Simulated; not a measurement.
## MgZr2 under changes of volume

One of the cells (23.465 Å³/atom); the others are scaled copies at fixed shape and fractional positions:

```
Zr Mg
1.0
     1.61652    0.93330    7.77651
    -1.61652    0.93330    7.77651
     0.00000   -1.86660    7.77651
Zr Mg
2 1
Direct
  0.78057 0.78057 0.78057
  0.21943 0.21943 0.21943
  0.00000 0.00000 0.00000
```

The cell comes from a database or a generator and needn't be the stable form of this composition.

* Program: an electronic-structure code
* Functional: PBE
* Potentials or basis: built-in PAW
* Cutoff: 420 eV (not typed: the program's choice for these potentials)
* k mesh: 10 × 10 × 10
* Occupations: fermi-dirac, width 0.05 eV
* Spin: no spin polarisation

```tsv
volume (Å³/atom)	energy over the lowest point (meV/atom)	pressure (GPa)	largest force (eV/Å)
22.057	?	?	?
22.526	9.39	3.2	0.163
22.996	2.31	1.6	0.074
23.465	0.00	0.0	0.010
23.934	2.08	-1.4	0.089
24.403	8.20	-2.8	0.164
24.873	18.05	-4.0	0.234
```

**Question.** What does the run at 22.057 Å³/atom give?

**Answer.** Energy over the lowest point 21.60 meV/atom; pressure 5.1 GPa; largest force 0.257 eV/Å.

Worked out: A Birch-Murnaghan fit of order 3 (a polynomial in V^(-2/3)) to the other rows has its minimum at 23.47 Å³/atom with B0 = V·E''(V) = 75 GPa and B' = 3.1 at fixed shape and positions, which overstates the stiffness. It gives 21.64 meV/atom at 22.057 Å³/atom, against the run's 21.60, and -dE/dV = 5.1 GPa, against 5.1.

Energies are extrapolated to zero smearing.

Run times: 7 timed runs behind this (PBE single point; inputs of 3 atoms) took 3.6 to 5.8 s of wall time each (median 4 s), on 2 threads of Arm Neoverse V1. Launch command: `dft run input.yaml --threads 2 --pin off --max-ram 5120MiB --backend cpu --events-out ev --progress --plain --runs-dir out`. The hosts were shared with other jobs. The program was a development build.
